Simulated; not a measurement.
**LuAs under changes of volume**

One of the cells (22.863 Å³/atom); the others are scaled copies at fixed shape and fractional positions:

```
Lu As
1.0
     0.00000    2.83819    2.83819
     2.83819    0.00000    2.83819
     2.83819    2.83819    0.00000
Lu As
1 1
Direct
  0.50000 0.50000 0.50000
  0.00000 0.00000 0.00000
```

The cell is a database's computed one.

- Program: an electronic-structure code
- Functional: r2SCAN
- Potentials or basis: built-in PAW
- Cutoff: 500 eV (not typed: the program's choice for these potentials)
- k mesh: 8 × 8 × 8
- Occupations: fermi-dirac, width 0.05 eV
- Spin: no spin polarisation

| volume (Å³/atom) | energy over the lowest point (meV/atom) | pressure (GPa) |
| --- | --- | --- |
| 21.491 | 24.18 | 5.9 |
| 21.948 | ? | ? |
| 22.405 | 2.63 | 1.8 |
| 22.863 | 0.00 | 0.0 |
| 23.320 | 2.19 | -1.6 |
| 23.777 | 8.81 | -3.1 |
| 24.234 | 19.51 | -4.4 |

Task: What does the run at 21.948 Å³/atom give?

Result: Energy over the lowest point 10.50 meV/atom; pressure 3.7 GPa.

Worked out: A Birch-Murnaghan fit of order 3 (a polynomial in V^(-2/3)) to the other rows has its minimum at 22.88 Å³/atom with B0 = V·E''(V) = 84 GPa and B' = 3.3. It gives 10.54 meV/atom at 21.948 Å³/atom, against the run's 10.50, and -dE/dV = 3.7 GPa, against 3.7.

Energies are extrapolated to zero smearing.

Caveats: the PAW data sets come from PBE, with cores solved anew for the run's functional, which leaves a small shift of forces and pressure.

Time and hardware: 7 timed runs behind this (r2SCAN single point; inputs of 2 atoms) needed 4.8 to 7.7 s of wall time each (median 5.9 s), on 2 threads of Arm Neoverse N1. Launch command: `dft run input.yaml --threads 2 --pin off --max-ram 5632MiB --backend cpu --events-out ev --progress --plain --runs-dir out`. The hosts were shared with other jobs. The program was a development build.
